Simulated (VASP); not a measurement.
Write the native input for VASP 6.6.1 that does the following.

* Task: single point
* Functional: LDA
* Potentials or basis: VASP PAW LDA potentials, release 64 (Fe, O)
* Cutoff: 520 eV
* k mesh: 8 × 8 × 8
* Occupations: fermi-dirac, width 0.05 eV
* Spin: no spin polarisation
* Supercell matrix: [1, 1, 0, -1, 1, 0, 0, 0, 1]
* Further INCAR settings: ALGO = Normal; EDIFF = 1e-07

The structure of FeO (Wuestite) lies in POSCAR:

```
FeO
1.0
    2.1554000000      2.1554000000      4.3108000000
    2.1554000000     -2.1554000000      0.0000000000
    2.1554000000      2.1554000000      0.0000000000
Fe O
2 2
Direct
    0.0000000000      0.0000000000      0.0000000000
    0.5000000000      0.5000000000      0.0000000000
    0.5000000000      0.0000000000      0.5000000000
    0.0000000000      0.5000000000      0.5000000000
```

The input as run:

INCAR

```
SYSTEM = FeO
PREC = Accurate
ENCUT = 520
EDIFF = 1E-7
ISMEAR = -1
SIGMA = 0.05
LREAL = .False.
LASPH = .True.
NELM = 120
ALGO = Normal
ISIF = 2
LWAVE = .False.
LCHARG = .False.
GGA = CA
```

KPOINTS

```
regular mesh
0
Gamma
  8 8 8
  0 0 0
```

Potentials or basis: VASP PAW LDA potentials, release 64 (Fe, O).

Command:

```bash
$ cat potpaw_LDA.64/Fe/POTCAR potpaw_LDA.64/O/POTCAR > POTCAR
$ mpirun -np 1 vasp_std > vasp.out
```

Results of the run:

```yaml
Pressure: -39.9 GPa
Band_gap_on_the_k_mesh: none (metal or under the smearing width)
```

Caveat: the pressure on the cell as given is tens of GPa; the run breaks the cell's symmetry a little; the run has no spin polarisation; semilocal functionals often make such compounds metallic where correlation or magnetic order opens a gap, which also shifts bond lengths.

Run time: 46 s on 1 thread of Intel(R) Xeon(R) Platinum 8488C (Sapphire Rapids), on a shared host, peak memory 0.17 GiB.
